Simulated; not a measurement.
## KTi2P3O12: field gradients at two levels of theory

Cell: a Materials Project structure (computed, not necessarily an observed phase), taken as it stands.

Space group R-3c:H (No. 167); a = 8.4944, c = 23.3576 Å, γ = 120.00°.

```
site  Wyckoff  site symmetry       x       y       z
   K       6b            -3.  0.0000  0.0000  0.0000
  Ti      12c             3.  0.0000  0.0000  0.8505
   P      18e             .2  0.3333  0.9485  0.4167
 O13      36f              1  0.1548  0.9466  0.6975
 O25      36f              1  0.6363  0.5013  0.4317
```

One atom of each set is listed; the run and its k-mesh use a cell of 36 atoms with edges of 9.20, 9.20, 9.20 Å.

First run. Level of theory: DFT, PBE, plane waves and PAW, scalar-relativistic, 420 eV cutoff, Γ-centred 3×3×3 k-points, Fermi–Dirac smearing 0.02 eV.

```csv
site,V_zz (10²¹ V/m²),η
K,-3.07,0.00
Ti,-0.37,0.00
P,0.66,0.69
O13,9.60,0.09
O25,9.87,0.11
```

Second run. The same atoms and settings, except that the functional is r2SCAN and the cutoff is 500 eV.

Problem. Given the first result, estimate the second.

Solution. 

| site | V_zz | η | change of V_zz |
| --- | --- | --- | --- |
| K | -3.31 | 0.00 | -0.24 |
| Ti | -0.38 | 0.00 | -0.01 |
| P | 0.62 | 0.81 | -0.04 |
| O13 | 9.80 | 0.10 | +0.20 |
| O25 | 10.13 | 0.10 | +0.26 |

The largest change of V_zz is on O25, from 9.87 to 10.13. In per cent, |V_zz| changes by +8 on K, -6 on P, +2 to +3 on O (all sites that start above 0.5).

For the second run: At this cell the principal stresses reach 5 GPa in size with r2SCAN, which can matter for small gradients. The largest force is 0.3 eV/Å, so the atoms aren't at the calculated equilibrium and relaxing them would move these values.

Of two timed runs behind this (inputs of 36 atoms), the shorter took 82 s of wall time and the longer 2.7 min, on one thread of Arm Neoverse V1. Launch command: `dft run input.yaml --threads 1 --pin off --max-ram 2560MiB --backend cpu --events-out ev --progress --plain --runs-dir out`. The hosts were shared with other jobs. The program was a development build.
